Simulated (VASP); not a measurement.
# Settings for KNbO₃: Born charge from the Berry-phase polarisation

KNbO₃, Pm-3m (no. 221), 5 atoms in the cell. LDA, Born charge from Berry-phase polarisation; PAW potentials Nb_sv, K_sv, O (LDA set). VASP 6.6.1.

Wanted: Born charge by displacement within 0.02 e.

Geometry: relaxed with this functional; Atom moved (from 0): 4.

The series start from k mesh: 6x6x6; Displacement (Å): 0.02; Plane-wave cutoff (eV): 520; SCF threshold (eV): 1e-7; Precision mode: Accurate. Each series keeps the choices made before it, and each single choice may use up half of a tolerance. Times cover all steps of a run.

## k mesh

| k mesh | Born charge by displacement (e) | Time (s) |
|---|---|---|
| 2x2x2 | -7.875 | 280 |
| 4x4x4 | -7.085 | 288 |
| 6x6x6 | -7.096 | 308 |
| 8x8x8 | -7.122 | 350 |
| 10x10x10 (reference) | -7.137 | 431 |

Chosen: 10x10x10; the next looser run is off by more than half of the tolerance, so convergence isn't shown beyond this value.

## Displacement (Å)

| Displacement (Å) | Born charge by displacement (e) | Time (s) |
|---|---|---|
| 0.02 | -7.137 | 431 |
| 0.005 | -7.144 | 420 |
| 0.05 | -7.097 | 422 |

Chosen: 0.02; no other choice that stays within half of the tolerance saves 30 % of the time.

## Plane-wave cutoff (eV)

| Plane-wave cutoff (eV) | Born charge by displacement (e) | Time (s) |
|---|---|---|
| 320 | -7.143 | 182 |
| 400 | -7.130 | 290 |
| 460 | -7.136 | 378 |
| 520 | -7.137 | 431 |
| 640 (reference) | -7.136 | 522 |

Chosen: 320, the loosest value from which every tighter one stays within half of the tolerance.

## SCF threshold (eV)

| SCF threshold (eV) | Born charge by displacement (e) | Time (s) |
|---|---|---|
| 0.0001 | -7.141 | 171 |
| 1e-5 | -7.142 | 170 |
| 1e-6 | -7.143 | 169 |
| 1e-7 | -7.143 | 182 |
| 1e-8 (reference) | -7.143 | 181 |

Chosen: 0.0001.

## Precision mode

| Precision mode | Born charge by displacement (e) | Time (s) |
|---|---|---|
| Accurate | -7.141 | 171 |
| Normal | -7.142 | 164 |
| Single | -7.142 | 167 |

Chosen: Accurate.

## All choices together

| Input | Born charge by displacement (e) | Time (s) |
|---|---|---|
| program defaults, k mesh 4x4x4 (naive) | no result | 277 |
| chosen settings | -7.141 | 171 |
| reference settings throughout | -7.136 | 525 |

The chosen settings stay within the tolerance of the reference run, but the reference itself isn't shown to be converged in: k mesh.

## The input

INCAR.step1:
```
ALGO     = Normal         # electronic algorithm
EDIFF    = 1E-8           # SCF threshold, eV
ENCUT    = 320            # plane-wave cutoff, eV
GGA      = CA             # functional
ISMEAR   = 0              # smearing method
KPAR     = 4            
LASPH    = T              # aspherical terms in the spheres
LCHARG   = F              # write CHGCAR
LEPSILON = T              # dielectric tensor by DFPT
LREAL    = F              # projectors in reciprocal space
LWAVE    = F              # write WAVECAR
NELM     = 120            # most SCF steps
PREC     = Accurate       # precision mode
SIGMA    = 0.02           # smearing width, eV
```

INCAR.step2, as INCAR.step1 but for:
```
- EDIFF = 1E-8
- KPAR = 4
- LEPSILON = T
+ DIPOL = 0.127 0.213 0.319
+ EDIFF = 1E-4
+ KPAR = 1
+ LCALCPOL = T
```

KPOINTS.step1:
```
k-points
0
Gamma
  8 8 8
```

KPOINTS.step2:
```
Automatic mesh
0
Gamma
  10 10 10
  0 0 0
```

POSCAR.step1:
```
KNbO3
1.0
    3.9546118749      0.0000000000      0.0000000000
    0.0000000000      3.9546118749      0.0000000000
    0.0000000000      0.0000000000      3.9546118749
Nb K O
1 1 3
Direct
    0.5000000000      0.5000000000      0.5000000000
    0.0000000000      0.0000000000      0.0000000000
    0.5000000000      0.5000000000      0.0000000000
    0.5000000000      0.0000000000      0.5000000000
    0.0000000000      0.5000000000      0.5000000000
```

POSCAR.step2:
```
KNbO3
 1.0000000000000000
     3.9546118748522074    0.0000000000000000    0.0000000000000000
     0.0000000000000000    3.9546118748522074    0.0000000000000000
     0.0000000000000000    0.0000000000000000    3.9546118748522074
 Nb  K   O
   1   1   3
Direct
  0.5000000000000000  0.5000000000000000  0.5000000000000000
  0.0000000000000000  0.0000000000000000  0.0000000000000000
  0.5000000000000000  0.5000000000000000  0.0000000000000000
  0.5000000000000000  0.0000000000000000  0.5000000000000000
 -0.0050573863208124  0.5000000000000000  0.5000000000000000
```

POSCAR.step3:
```
KNbO3
 1.0000000000000000
     3.9546118748522074    0.0000000000000000    0.0000000000000000
     0.0000000000000000    3.9546118748522074    0.0000000000000000
     0.0000000000000000    0.0000000000000000    3.9546118748522074
 Nb  K   O
   1   1   3
Direct
  0.5000000000000000  0.5000000000000000  0.5000000000000000
  0.0000000000000000  0.0000000000000000  0.0000000000000000
  0.5000000000000000  0.5000000000000000  0.0000000000000000
  0.5000000000000000  0.0000000000000000  0.5000000000000000
  0.0050573863208124  0.5000000000000000  0.5000000000000000
```

Commands (each step's output is kept before the next begins):
```
cat potpaw_LDA.64/Nb_sv/POTCAR potpaw_LDA.64/K_sv/POTCAR potpaw_LDA.64/O/POTCAR > POTCAR
cp INCAR.step1 INCAR
cp KPOINTS.step1 KPOINTS
cp POSCAR.step1 POSCAR
mpirun -np 4 vasp_std > vasp.out
rm WAVECAR CHG
cp INCAR.step2 INCAR
cp KPOINTS.step2 KPOINTS
cp POSCAR.step2 POSCAR
mpirun -np 4 vasp_std > vasp.out
rm WAVECAR CHG
cp POSCAR.step3 POSCAR
mpirun -np 4 vasp_std > vasp.out
```

Limits: the times include a perturbation run on a fixed dense mesh, made for comparison, which the Berry-phase charge doesn't need; differences of forces, stresses or dipoles magnify SCF noise, so a threshold of 1e-7 eV is safer than a looser one that happens to pass; the cell was relaxed beforehand at a higher cutoff and on a dense mesh; whether these settings would do for relaxing it wasn't tried.

The chosen input took VASP 6.6.1 171 s on 4 cores (Intel Xeon Platinum 8559C (Emerald Rapids)), a shared host.

## An input that fails: wide smearing, so the filled bands are not separate

It runs to its end, but its output holds no dipole.

Changes against the starting input:
```
(steps 2 and 3)
- ISMEAR = 0
- SIGMA = 0.02
+ ISMEAR = -1
+ SIGMA = 1.0
```
